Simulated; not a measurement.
The cell comes from COD entry 1010168, which wasn't checked; take it as a given geometry. It differs from other determinations.

Below is the log of a run of the program.

```
Ga: projections on atomic orbitals take those of the free atom 1s2 2s2 2p6 3s2 3p6 3d10 4s2 4p1, of charge +0.00 (hamiltonian.pseudopotentials.projection_atoms)
N: projections on atomic orbitals take those of the free atom 1s2 2s2 2p3, of charge +0.00 (hamiltonian.pseudopotentials.projection_atoms)
LAPW: plane waves up to 10.602 Å⁻¹, error target 1.0e-3 eV per atom; small_component_spin mean_spin; N in spheres of 0.850 Å, 7 of its electrons in bands, Dirac shells []; Ga in spheres of 1.087 Å, 21 of its electrons in bands, Dirac shells []
Engine: dft
Pseudopotentials: kind: all_electron
Pseudopotential: Ga, LAPW, valence charge 21, Koelling and Harmon's equation, gaussian nucleus
Pseudopotential: N, LAPW, valence charge 7, Koelling and Harmon's equation, gaussian nucleus
Functional definition: PBE
  parameter kappa = 0.804
  parameter beta = 0.06672455060314922
  exchange = pbe_x(kappa = kappa, mu = beta*pi^2/3)
  correlation = pbe_c(beta = beta)
Crystal: 4 atoms, lattice volume = 45.242 Å³
Basis set: ecut = 428.2389461461985 eV, 941 PW (Γ), exchange–correlation at level 2
Bands: 34, of which v1, the nominal top of the filled ones, is band 28 counted from 1 (27 counted from 0)
Symmetry: 12 space group operations
Space group: P63mc (ITA 186), of the structure as read, at distance tolerance 3.6e-5 Å
k-points: 36 of 405 (time reversal used)
Non-local potential: Ga, projectors of the file, none
Non-local potential: N, projectors of the file, none
Initial density: superposition of atomic densities (chi_scale 0.1, normalization cell, long waves kept (reshape's long-wave potential 0.00 eV rms))
Initial wavefunctions: plane waves of lowest kinetic energy (no species holds an atomic orbital)
Functional: x = pbe(κ = 0.804, μ = 0.2195149727645171), c = pbe(β = 0.06672455060314922)
iter 1 solved again at ethr=1.90e-2 eV; its pass at ethr=1.00e-1 eV (dr2=1.07e1 eV) is discarded
SCF iter   1: F=—  HF=-108785.754586 eV  |F-HF|=—  |Δ(HF+E_count)|=         —  Δρ=1.38e-1  dr2=1.07e1  ethr=1.90e-2  ⟨swp⟩=2.0  Hψ=7983  notcnv=0
preconditioner: auto → Resta (q_TF=auto, 2.827 Å⁻¹)  ε∞=4.7  [insulator: Δε(μ)=3.377 eV  Ē_g=17.246 eV  σ=0.020 eV  W_gap=1.00  n_scr=22 (ndim 8)  ℏωp=33.1 eV  f_vac=0.000  D(μ)=0.00/eV (n_scr^D=0)  ε∞_Penn≈4.7]
iter 2 solved again at ethr=7.41e-4 eV; its pass at ethr=1.90e-2 eV (dr2=4.15e-1 eV) is discarded
SCF iter   2: F=—  HF=-108781.810196 eV  |F-HF|=—  |Δ(HF+E_count)|=    3.94e0  Δρ=3.18e-2  dr2=4.14e-1  ethr=7.41e-4  ⟨swp⟩=2.0  Hψ=6501  notcnv=0
SCF iter   3: F=—  HF=-108781.750249 eV  |F-HF|=—  |Δ(HF+E_count)|=         —  Δρ=2.49e-2  dr2=3.46e-1  ethr=7.40e-4  ⟨swp⟩=2.2  Hψ=3685  notcnv=0
the basis was enlarged: its passes take 449.8 KiB over the memory plan, 1 of 1 planned eigensolver slots
SCF iter   4: F=—  HF=-108781.808200 eV  |F-HF|=—  |Δ(HF+E_count)|=   5.80e-2  Δρ=9.96e-3  dr2=5.65e-2  ethr=6.18e-4  ⟨swp⟩=2.3  Hψ=3692  notcnv=0
SCF iter   5: F=—  HF=-108781.717822 eV  |F-HF|=—  |Δ(HF+E_count)|=   9.04e-2  Δρ=2.87e-3  dr2=3.81e-3  ethr=1.01e-4  ⟨swp⟩=2.3  Hψ=3729  notcnv=0
SCF iter   6: F=—  HF=-108781.717492 eV  |F-HF|=—  |Δ(HF+E_count)|=   3.30e-4  Δρ=7.58e-4  dr2=3.29e-4  ethr=6.80e-6  ⟨swp⟩=3.0  Hψ=3805  notcnv=0
SCF iter   7: F=—  HF=-108781.717857 eV  |F-HF|=—  |Δ(HF+E_count)|=   3.65e-4  Δρ=2.44e-4  dr2=3.25e-5  ethr=5.88e-7  ⟨swp⟩=3.0  Hψ=3723  notcnv=0
SCF iter   8: F=—  HF=-108781.717870 eV  |F-HF|=—  |Δ(HF+E_count)|=   1.29e-5  Δρ=3.11e-5  dr2=4.09e-7  ethr=5.81e-8  ⟨swp⟩=3.0  Hψ=3693  notcnv=0
SCF iter   9: F=-108781.717870 eV  HF=-108781.717870 eV  |F-HF|=1.21e-8  |Δ(HF+E_count)|=   3.79e-7  Δρ=6.95e-6  dr2=2.22e-8  ethr=7.31e-10  ⟨swp⟩=3.0  Hψ=3650  notcnv=0
SCF 1 converged in 9 iterations: F = -108781.717870 eV  dr2 = 2.22e-8
NSCF: frozen V_eff on 65 k-points
SCF converged after 9 iterations
Free energy (F): -108781.717870 eV
Harris-Foulkes:  -108781.717870 eV  (|F-HF|=1.21e-8)
Internal energy: -108781.717870 eV  (E = F + TS)
E sigma→0 (E₀):  -108781.717870 eV
Fermi energy:    12.621861 eV
--- Per-component energies (eV) ---
  E_band       = -2891.401106
  E_kinetic    = 110859.499652
  E_xc         = -4498.106533
  E_electrostatic = -215143.110989  (all electrons and nuclei)
  E_smearing   = -0.000000  (= −TS)
  E_closure    = 0.000000  (closes the sum)
  E_atoms      = -108757.374148  (free atoms, spherical and without spin; not in F)
  Σ components = -108781.717870   (vs F -108781.717870, Δ=0.00e0)
  Basis errors (estimates in eV, not in F): energy 4.4e-4 per atom: plane waves 4.0e-4 (2.4e-4 summed), levels above the bands 1.7e-210, relativity 8.6e-8, radial functions 3.5e-5, core shells 2.8e-10; eigenvalues (radial functions only) 5.2e-6; not estimated: angular momenta, meshes, grids; target (lapw.basis_error) 1.0e-3; muffin-tin radii N 0.850 Å, Ga 1.087 Å
--- Forces (eV/Å), atoms counted from 1 ---
  atom   1  Ga    -0.00000000    -0.00000000    -0.13637147
  atom   2  Ga     0.00000000     0.00000000    -0.13637147
  atom   3  N      0.00000000    -0.00000000     0.13636396
  atom   4  N     -0.00000000     0.00000000     0.13636396
  max |Σ_I F_I| component: 1.50e-5 eV/Å
--- Stress (GPa, compression-positive) ---
        6.480512      -0.000000      -0.000000
       -0.000000       6.480512       0.000000
       -0.000000       0.000000       8.630221
  P = ⅓ Tr σ = 7.1971 GPa (71.971 kbar)
--- Band table (eV; the first three rows and the last of 36) ---
  k-point 0: bands = ["-363.4919", "-363.4919", "-130.4285", "-130.4284", "-81.1736", "-81.1735", "-81.1735", "-81.1732", "-81.1732", "-81.1720", "-4.4417", "-3.5070", "-1.8868", "-1.8653", "-1.8653", "-1.8016", "-1.8016", "-1.6111", "-1.6111", "-1.5091", "-1.5091", "-0.2438", "4.4829", "10.5620", "10.5620", "11.5633", "11.6234", "11.6234", "13.6055", "15.9362", "20.8839", "21.5551", "21.5551", "22.4802"]
  k-point 1: bands = ["-363.4919", "-363.4919", "-130.4285", "-130.4284", "-81.1735", "-81.1735", "-81.1735", "-81.1732", "-81.1732", "-81.1722", "-4.3243", "-3.5535", "-1.8631", "-1.8631", "-1.8533", "-1.8112", "-1.8112", "-1.5978", "-1.5978", "-1.5156", "-1.5156", "-0.6393", "5.2046", "10.4975", "10.6587", "10.6587", "11.5174", "11.5174", "14.4818", "16.0114", "20.6162", "21.6011", "21.6033", "21.6033"]
  k-point 2: bands = ["-363.4919", "-363.4919", "-130.4285", "-130.4285", "-81.1734", "-81.1734", "-81.1733", "-81.1733", "-81.1731", "-81.1726", "-4.0301", "-3.7252", "-1.8530", "-1.8530", "-1.8330", "-1.8330", "-1.6991", "-1.5670", "-1.5670", "-1.5358", "-1.5358", "-1.2919", "6.8195", "8.7000", "10.9165", "10.9165", "11.2445", "11.2445", "15.5926", "16.0683", "20.1797", "20.4326", "21.8438", "21.8438"]
  k-point 35: bands = ["-363.4919", "-363.4919", "-130.4284", "-130.4284", "-81.1743", "-81.1743", "-81.1742", "-81.1741", "-81.1726", "-81.1726", "-3.3448", "-3.3448", "-1.7732", "-1.7418", "-1.7418", "-1.6866", "-1.5879", "-1.5876", "-1.5681", "-1.5681", "0.1855", "0.1855", "5.4833", "5.4833", "7.0294", "7.8045", "9.9817", "9.9817", "18.2784", "18.2784", "18.3931", "19.4100", "20.7563", "20.7563"]
--- Löwdin populations: 4 sites ---
  site symbol       q [e]
     0     Ga     30.1892
     1     Ga     30.1892
     2      N      7.7794
     3      N      7.7794
  spilling = 0.000826 (of n_electrons = 76.000000)
```

The cell and starting positions:

```
CELL_PARAMETERS angstrom
3.18000 0.00000 0.00000
-1.59000 2.75396 0.00000
0.00000 0.00000 5.16600
ATOMIC_POSITIONS crystal
Ga 0.33333 0.66667 0.00000
Ga 0.66667 0.33333 0.50000
N 0.33333 0.66667 0.37500
N 0.66667 0.33333 0.87500
```

Parts of the input that the log doesn't repeat:

```yaml
  band_path:
    path:
      - [0.0, 0.0, 0.0]
      - [0.5, 0.0, 0.0]
      - [0.3333333333, 0.3333333333, 0.0]
      - [0.0, 0.0, 0.0]
      - [0.0, 0.0, 0.5]
      - [0.5, 0.0, 0.5]
      - [0.3333333333, 0.3333333333, 0.5]
      - [0.0, 0.0, 0.5]
      - [0.5, 0.0, 0.5]
    npoints: 8
output:
  forces: true
  stress: true
  eigenvalues: true
  populations: true
  dos: { projected: true, de: 0.2, e_range: [-14, 8] }
```

Question: Write the input that produced this log.

Answer: 
```yaml
crystal:
  lattice:
    - [3.1799996605, 0.0, 0.0]
    - [-1.5899998303, 2.75396049, 0.0]
    - [0.0, 0.0, 5.166]
  atoms:
    - { symbol: Ga, position: [0.3333333333, 0.6666666667, 0.0] }
    - { symbol: Ga, position: [0.6666666667, 0.3333333333, 0.5] }
    - { symbol: "N", position: [0.3333333333, 0.6666666667, 0.375] }
    - { symbol: "N", position: [0.6666666667, 0.3333333333, 0.875] }
kpoints:
  mp_grid: { grid: [9, 9, 5] }
  band_path:
    path:
      - [0.0, 0.0, 0.0]
      - [0.5, 0.0, 0.0]
      - [0.3333333333, 0.3333333333, 0.0]
      - [0.0, 0.0, 0.0]
      - [0.0, 0.0, 0.5]
      - [0.5, 0.0, 0.5]
      - [0.3333333333, 0.3333333333, 0.5]
      - [0.0, 0.0, 0.5]
      - [0.5, 0.0, 0.5]
    npoints: 8
scf:
  occupations: { method: fermi_dirac, width: 0.02 }
hamiltonian:
  xc: pbe
  pseudopotentials: { kind: all_electron, lapw: { basis_error: 0.001 } }
output:
  forces: true
  stress: true
  eigenvalues: true
  populations: true
  dos: { projected: true, de: 0.2, e_range: [-14, 8] }
```
This is the input that was run; digits and keys that the log doesn't show could differ in an equivalent one.

The run behind this (4 atoms in its input) took 34 s of wall time on one thread (processor not recorded). The program was a development build.
